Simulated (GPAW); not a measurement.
Runs of GPAW 26.7.0 on AlAs. It takes space group Fm-3m (No. 225, cubic). Conventional cell: a = 5.297 Å, b = 5.297 Å, c = 5.297 Å, α = 90.00°, β = 90.00°, γ = 90.00°. As (site symmetry m-3m) has 6 Al at 2.65 Å as nearest neighbours. Al (site symmetry m-3m) has 6 As at 2.65 Å as nearest neighbours. Measurements of this composition are mostly on another form, of space group No. 216.

| task | level | potentials or basis | cell | smearing | optimizer | fmax | max steps | target pressure | convergence | gap on the mesh (eV) | pressure (GPa) |
| --- | --- | --- | --- | --- | --- | --- | --- | --- | --- | --- | --- |
| single point | RPBE | the program's PAW data sets (release 1.2.1) made for this functional, pw | as given | gaussian 0.1 eV | - | - | - | - | - | none | (a) |
| single point | LDA | the program's PAW data sets (release 1.2.1) made for this functional, pw | as given | gaussian 0.05 eV | - | - | - | - | - | none | -4.1 |
| relaxation of cell and atoms | LDA | the program's PAW data sets (release 1.2.1) made for this functional, pw | relaxed to 5 GPa | improved-tetrahedron-method | BFGS | 0.02 eV/Å | 100 | 5 GPa | density=1e-05 forces=0.0001 | none | 4.9 |
| single point | PBE | GPAW PAW data sets (gpaw-data 1.2.1), pw | as given | gaussian 0.1 eV | - | - | - | - | - | none | 0.4 |

Alike in all rows: no spin polarisation; k mesh 9 × 9 × 9; cutoff (eV) 600.

Estimate the missing entries.

(a) 2.0.

Caveats: the real-space grid changes only in steps as the cell moves (some runs).

A k mesh can miss the band edges, and the runs leave out spin-orbit coupling on As.

A gap of «none» marks a metal or a gap under the smearing width.

Wall-clock times with 2 atoms in the input: LDA single point, 8.6 s; PBE single point, 8.9 s; RPBE single point, 8.9 s; LDA cell relaxation, 30 s. They ran on one thread of Arm Neoverse V2. The times give a sense of scale, and aren't a controlled comparison. The hosts were shared with other jobs.
